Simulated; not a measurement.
The system is NiTe2 (Melonite).

```
CELL_PARAMETERS angstrom
3.86100 0.00000 0.00000
-1.93050 3.34372 0.00000
0.00000 0.00000 5.29700
ATOMIC_POSITIONS crystal
Te 0.66667 0.33333 0.75000
Te 0.33333 0.66667 0.25000
Ni 0.00000 0.00000 0.00000
```

```yaml
Program: an electronic-structure code
Task: relaxation of cell and atoms
Functional: RPBE
Potentials_or_basis: built-in PAW
Cutoff: "420 eV (not typed: the program's choice for these potentials)"
k_mesh: 8 × 8 × 5
Occupations: fermi-dirac, width 0.05 eV
Spin: collinear spin, ferromagnetic start
Starting_moments: "[0.0, 0.0, 1.0] μB"
```

At the start: volume 22.79 Å³/atom.

Problem. How do energy, volume and symmetry change on relaxing?

Solution. It ends after 6 steps and the volume is 24.66 Å³/atom (+8.2 %); space group P-3m1 (No. 164, to 0.05 Å); moment 0.00 μB per cell.

Step by step:
```
step  energy change (eV)  largest force (eV/Å)  volume (Å³)
   1              0.0000                0.0518        68.38
   2             -0.0383                0.0604        72.46
   3             -0.0405                0.0100        73.30
   4             -0.0413                0.0300        73.85
   5             -0.0415                0.0012        73.99
   6             -0.0426                0.0014        73.99
```

Final structure:
```
Te Ni
1.0
     3.92053    0.00000    0.00000
    -1.96026    3.39528    0.00000
     0.00000    0.00000    5.55863
Te Ni
2 1
Direct
  0.66667 0.33333 0.76423
  0.33333 0.66667 0.23577
  0.00000 0.00000 0.00000
```

Caveat: the plane-wave basis is chosen anew once the cell has moved, so the energies of steps on either side of that aren't comparable; this functional lacks dispersion, which binds the layers, so the pressure and a relaxed spacing across them are unreliable; the PAW data sets come from PBE, with cores solved anew for the run's functional, which leaves a small shift of forces and pressure; the starting moments weren't kept.

Timing: the RPBE cell relaxation behind this (3 atoms in its input) took 57 s of wall time on 2 threads of Intel Xeon 6975P-C (Granite Rapids), with a peak memory of 0.52 GiB. The command was `dft run input.yaml --threads 2 --pin off --max-ram 5632MiB --backend cpu --events-out ev --progress --plain --runs-dir out`. The host was shared, and the program was a development build.
